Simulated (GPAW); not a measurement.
The system is ReB2.

```
CELL_PARAMETERS angstrom
2.90000 0.00000 0.00000
-1.45000 2.51147 0.00000
0.00000 0.00000 7.47800
ATOMIC_POSITIONS crystal
Re 0.66667 0.33333 0.75000
Re 0.33333 0.66667 0.25000
B 0.66667 0.33333 0.45200
B 0.33333 0.66667 0.95200
B 0.33333 0.66667 0.54800
B 0.66667 0.33333 0.04800
```

| Property | Result |
| --- | --- |
| Program | GPAW 26.7.0 |
| Task | relaxation of cell and atoms |
| Functional | revPBE |
| Dispersion | D4 |
| Potentials or basis | the program's PAW data sets (release 1.2.1) made for this functional |
| Cutoff | 800 eV |
| Basis | pw |
| k mesh | 7 × 7 × 3 |
| Occupations | fermi-dirac, width 0.05 eV |
| Spin | no spin polarisation |

At the start: pressure -6.2 GPa; volume 9.08 Å³/atom.

Q: How do energy, volume and symmetry change on relaxing?

A: Over 5 steps the energy falls by 3.0 meV/atom and the volume is 8.92 Å³/atom (-1.8 %); space group P6_3/mmc (No. 194, to 0.05 Å).

Step by step:
```csv
step,energy change (eV),largest force (eV/Å),pressure (GPa),volume (Å³)
1,0.0000,0.0077,-6.17,54.46
2,-0.0047,0.0053,-5.32,54.33
3,-0.0174,0.0093,0.11,53.50
4,-0.0175,0.0072,0.03,53.51
5,-0.0178,0.0048,-0.14,53.51
```

Final structure:
```
Re B
1.0
     2.88050    0.00000    0.00000
    -1.44025    2.49459    0.00000
     0.00000    0.00000    7.44673
Re B
2 4
Direct
  0.66667 0.33333 0.75000
  0.33333 0.66667 0.25000
  0.66667 0.33333 0.45205
  0.33333 0.66667 0.95205
  0.33333 0.66667 0.54795
  0.66667 0.33333 0.04795
```

Caveat: the k mesh is coarse; the real-space grid changes only in steps as the cell moves; pairwise dispersion overbinds metals, which lowers pressure and volume.

Cost: the revPBE+D4 cell relaxation behind this (6 atoms in its input) took 5.2 min of wall time on one thread of Intel Xeon at 2.8 GHz (Skylake/Cascade Lake). The host was shared with other jobs.
